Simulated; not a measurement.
# Calculated with an electronic-structure code: I, vacancy hop by nudged elastic band

Input:

```yaml
crystal:
  lattice:
    - [-7.26241432, 0.0, 4.7849893]
    - [0.0, -9.78311364, 0.0]
    - [7.26241432, 0.0, 4.7849893]
  atoms:
    - { symbol: I, position: [0.07380628, 0.87962933, 0.08026961] }
    - { symbol: I, position: [0.32681184, 0.61493158, 0.32362418] }
    - { symbol: I, position: [0.42238855, 0.11208264, 0.42546173] }
    - { symbol: I, position: [0.17291274, 0.3853469, 0.17618807] }
    - { symbol: I, position: [0.07649996, 0.88358955, 0.57388736] }
    - { symbol: I, position: [0.32272717, 0.61275009, 0.82311324] }
    - { symbol: I, position: [0.42608452, 0.11281753, 0.92782578] }
    - { symbol: I, position: [0.17467352, 0.38346856, 0.67600242] }
    - { symbol: I, position: [0.57654251, 0.88366213, 0.07358647] }
    - { symbol: I, position: [0.8255106, 0.6153252, 0.326362] }
    - { symbol: I, position: [0.92418118, 0.11320043, 0.42780478] }
    - { symbol: I, position: [0.6752501, 0.38464722, 0.17487817] }
    - { symbol: I, position: [0.82126915, 0.61771674, 0.82626982] }
    - { symbol: I, position: [0.92432352, 0.11881113, 0.92738132] }
    - { symbol: I, position: [0.67388046, 0.38865994, 0.67771677] }
kpoints:
  mp_grid: { grid: [2, 2, 2] }
magnetization:
  spin_polarized: false
scf:
  occupations: { method: gaussian, width: 0.1 }
hamiltonian:
  pseudopotentials: { kind: paw }
  xc: lda
basis:
  ecutwfc: 420
neb:
  images: 3
  relax_end_points: true
  climbing: true
  f_tol: 0.05
  max_iterations: 40
  order_check: false
  final_atoms:
    - { symbol: I, position: [0.07380628, 0.87962933, 0.08026961] }
    - { symbol: I, position: [0.32681184, 0.61493158, 0.32362418] }
    - { symbol: I, position: [0.57391765, -0.11805941, 0.57434068] }
    - { symbol: I, position: [0.17291274, 0.3853469, 0.17618807] }
    - { symbol: I, position: [0.07649996, 0.88358955, 0.57388736] }
    - { symbol: I, position: [0.32272717, 0.61275009, 0.82311324] }
    - { symbol: I, position: [0.42608452, 0.11281753, 0.92782578] }
    - { symbol: I, position: [0.17467352, 0.38346856, 0.67600242] }
    - { symbol: I, position: [0.57654251, 0.88366213, 0.07358647] }
    - { symbol: I, position: [0.8255106, 0.6153252, 0.326362] }
    - { symbol: I, position: [0.92418118, 0.11320043, 0.42780478] }
    - { symbol: I, position: [0.6752501, 0.38464722, 0.17487817] }
    - { symbol: I, position: [0.82126915, 0.61771674, 0.82626982] }
    - { symbol: I, position: [0.92432352, 0.11881113, 0.92738132] }
    - { symbol: I, position: [0.67388046, 0.38865994, 0.67771677] }
```

Launch command:

```bash
dft run input.yaml --threads 4 --pin off --max-ram 8192MiB --backend cpu --events-out ev --progress --plain --runs-dir out
```

Origin of the cell: a database entry, scaled a little.

The cell is 2×1×2 cells of I with one I taken out; atom 3 (I) hops into the empty site, 2.67 Å away before the end points are relaxed. All atoms were shaken by about 0.02 Å first.

Output (shortened):

```
Warning: neb: disabling space-group detection — the band's intermediate images generally break the endpoint symmetry, so no spatial operation reduces the k-mesh or symmetrises the density, ex […]
Pseudopotentials: kind: paw
Pseudopotential: I, paw, valence charge 17, recommended cutoff 420 eV (normal), I.paw
Functional definition: SPW92
  exchange = slater_x
  correlation = pw_c
parallel-image band execution: 3 concurrent image workers
NEB image 0
Crystal: 15 atoms, lattice volume = 679.938 Å³
Basis set: ecut = 420 eV, 13303 PW (Γ)
Bands: 153, of which v1, the nominal top of the filled ones, is band 128 counted from 1 (127 counted from 0)
Symmetry: 1 space group operations
k-points: 8
[… 2 lines left out …]
Initial density: superposition of atomic densities (neutral atoms: chi_scale 0, normalization atom), corrected by the library's trained network
Functional: x = slater, c = lda
SCF iter   1: F=—  HF=-110335.526557 eV  Δρ=4.75e-3  dr2=1.61e-1  defer=93
SCF iter   2: F=—  HF=-110335.511728 eV  Δρ=1.82e-3  dr2=6.28e-2  defer=107
SCF iter   3: F=—  HF=-110335.504489 eV  Δρ=1.19e-3  dr2=2.48e-2  defer=107
[… 7 lines left out …]
SCF iter  11: F=—  HF=-110335.500159 eV  Δρ=1.17e-5  dr2=2.50e-6  defer=107
SCF iter  12: F=—  HF=-110335.500158 eV  Δρ=4.10e-6  dr2=2.77e-7  defer=107
SCF iter  13: F=-110335.500158 eV  HF=-110335.500158 eV  Δρ=1.64e-6  dr2=3.69e-8
NEB iter   1: max|band force component| = 7.004e-1 eV/Å  barrier→ = 1.4893 eV  barrier← = 1.4893 eV  Δτ_max = 0.2000 Å  (68 SCF iters)
NEB iter   2: max|band force component| = 4.792e-1 eV/Å  barrier→ = 1.0565 eV  barrier← = 1.0564 eV  CI = image 2  Δτ_max = 0.2000 Å  (33 SCF iters)
NEB iter   3: max|band force component| = 3.252e-1 eV/Å  barrier→ = 0.9955 eV  barrier← = 0.9955 eV  CI = image 2  Δτ_max = 0.2000 Å  (34 SCF iters)
NEB iter   4: max|band force component| = 2.069e-1 eV/Å  barrier→ = 0.9854 eV  barrier← = 0.9854 eV  CI = image 2  Δτ_max = 0.0628 Å  (35 SCF iters)
NEB iter   5: max|band force component| = 1.348e-1 eV/Å  barrier→ = 0.9737 eV  barrier← = 0.9736 eV  CI = image 2  Δτ_max = 0.0705 Å  (31 SCF iters)
NEB iter   6: max|band force component| = 6.492e-2 eV/Å  barrier→ = 0.9718 eV  barrier← = 0.9718 eV  CI = image 2  Δτ_max = 0.0667 Å  (30 SCF iters)
NEB iter   7: max|band force component| = 4.447e-2 eV/Å  barrier→ = 0.9715 eV  barrier← = 0.9714 eV  CI = image 2  Δτ_max = 0.0000 Å  (29 SCF iters)
--- NEB band (5 images, 7 band iterations, 260 SCF iterations, 303 more in tests of the images' electronic states and relaxations of end points) ---
  forward barrier  = 0.971477 eV
  backward barrier = 0.971441 eV
  lagrangian_above_aufbau_ev (what the smearing adds, to first order; not taken off the barriers): saddle image -0.052483 eV, end points -0.022992 and -0.022977 eV
  climbing image's point = of an order that was not read
  energies are F+E_penalty+E_count in eV, relative to image 0
  image     s (Å)  Δ vs image 0  max|band force component| (eV/Å)
      0    0.0000      0.000000                                 —
      1    1.4851      0.189025                          4.205e-2
  *   2    2.9701      0.971477                          2.067e-2
      3    4.4552      0.188855                          4.447e-2
      4    5.9405      0.000036                                 —
```

The converged band:

```
image  path over all atoms (Å)  ΔF (eV)   I x      y  z (Å)
    0                     0.00    0.000  0.01  -1.61   4.01
    1                     1.49    0.189  0.01  -0.89   5.06
    2                     2.97    0.971  0.01   0.01   4.79
    3                     4.46    0.189  0.01   0.90   4.52
    4                     5.94    0.000  0.00   1.62   5.57
```

Relaxed start, forces in eV/Å:

```xyz
15
Lattice="-7.262 0.000 4.785 0.000 -9.783 0.000 7.262 0.000 4.785" Properties=species:S:1:pos:R:3:forces:R:3 pbc="T T T" image=0
I     0.008   -8.549    1.231    0.001    0.001    0.000
I     0.007   -6.088    2.807    0.000    0.002   -0.001
I     0.015   -1.608    4.007   -0.001    0.000    0.000
I     0.008   -3.657    1.231    0.001   -0.001    0.000
I     3.642   -8.549    3.619    0.000    0.002    0.000
I     3.602   -6.099    5.204    0.001   -0.001    0.000
I     3.606   -1.214    6.826    0.000    0.001    0.001
I     3.642   -3.656    3.619    0.001   -0.002   -0.001
I    -3.618   -8.547    3.627    0.000   -0.002   -0.001
I    -3.580   -6.099    5.212    0.000    0.000    0.001
I    -3.581   -1.214    6.818    0.001    0.000    0.000
I    -3.618   -3.657    3.627   -0.001    0.002   -0.001
I     0.014   -5.706    8.024   -0.001    0.001    0.001
I     0.008   -1.226    9.225    0.000   -0.002    0.000
I     0.015   -3.657    6.016   -0.001    0.000   -0.001
```

Highest image (2), forces in eV/Å:

```xyz
15
Lattice="-7.262 0.000 4.785 0.000 -9.783 0.000 7.262 0.000 4.785" Properties=species:S:1:pos:R:3:forces:R:3 pbc="T T T" image=2
I     0.013   -8.530    0.705   -0.001    0.002    0.014
I     0.008   -5.980    2.790   -0.001   -0.001    0.001
I     0.008    0.005    4.788    0.000    0.000    0.000
I     0.009   -3.588    1.357   -0.002   -0.010    0.021
I     3.569   -8.583    3.103   -0.001    0.007   -0.001
I     3.501   -6.082    5.476    0.001    0.003   -0.004
I     3.566   -1.184    6.465   -0.005    0.000   -0.003
I     3.501   -3.680    4.082    0.001    0.000    0.000
I    -3.546   -8.591    3.103    0.006    0.000    0.002
I    -3.483   -6.091    5.494    0.002   -0.001    0.001
I    -3.549   -1.186    6.477    0.002   -0.007    0.002
I    -3.483   -3.691    4.098    0.002   -0.002    0.003
I     0.017   -6.184    8.217   -0.001    0.010   -0.021
I     0.014   -1.242    8.870    0.000   -0.002   -0.014
I     0.017   -3.793    6.784   -0.001    0.001   -0.002
```

Relaxed end, forces in eV/Å:

```xyz
15
Lattice="-7.262 0.000 4.785 0.000 -9.783 0.000 7.262 0.000 4.785" Properties=species:S:1:pos:R:3:forces:R:3 pbc="T T T" image=4
I     0.020   -8.546    0.351   -0.001    0.001   -0.001
I     0.003   -6.116    3.559    0.001    0.001    0.001
I     0.003    1.620    5.570    0.001    0.000   -0.004
I     0.003   -4.067    1.551    0.001   -0.003    0.000
I     3.604   -8.556    2.762   -0.001   -0.001   -0.001
I     3.638   -6.116    5.942    0.001   -0.003    0.001
I     3.638   -1.228    5.941    0.001    0.003    0.002
I     3.600   -3.675    4.355    0.000    0.001    0.000
I    -3.585   -8.561    2.742    0.001    0.000   -0.002
I    -3.621   -6.115    5.961   -0.001    0.003   -0.001
I    -3.621   -1.220    5.961    0.001   -0.002    0.000
I    -3.582   -3.670    4.375   -0.001   -0.001    0.002
I     0.017   -6.115    8.344   -0.001    0.001    0.003
I     0.019   -1.224    8.345   -0.001    0.000    0.000
I     0.017   -3.685    6.769    0.000    0.000    0.000
```

Barrier of this path: 0.97 eV forwards, 0.97 eV backwards, after 7 band iterations.

Caveats: no moments, though an odd count or open d shells may carry them; no spin-orbit coupling, though heavy elements are present; the k mesh is coarse if the cell is a metal; a small cell with a neutral vacancy and no spin, whose shape can make like sites unlike; the cell is held at a rescaled volume, and strain moves barriers; the hop was drawn among near neighbours and need not be the easiest path; few images and a loose tolerance, and neither the top nor the ends were tested for their order; another atom moves far along the path.

It ran for 12 min on 4 threads of Arm Neoverse V2, with other jobs on the host, peak memory 3.5 GiB, from the program's own first density.
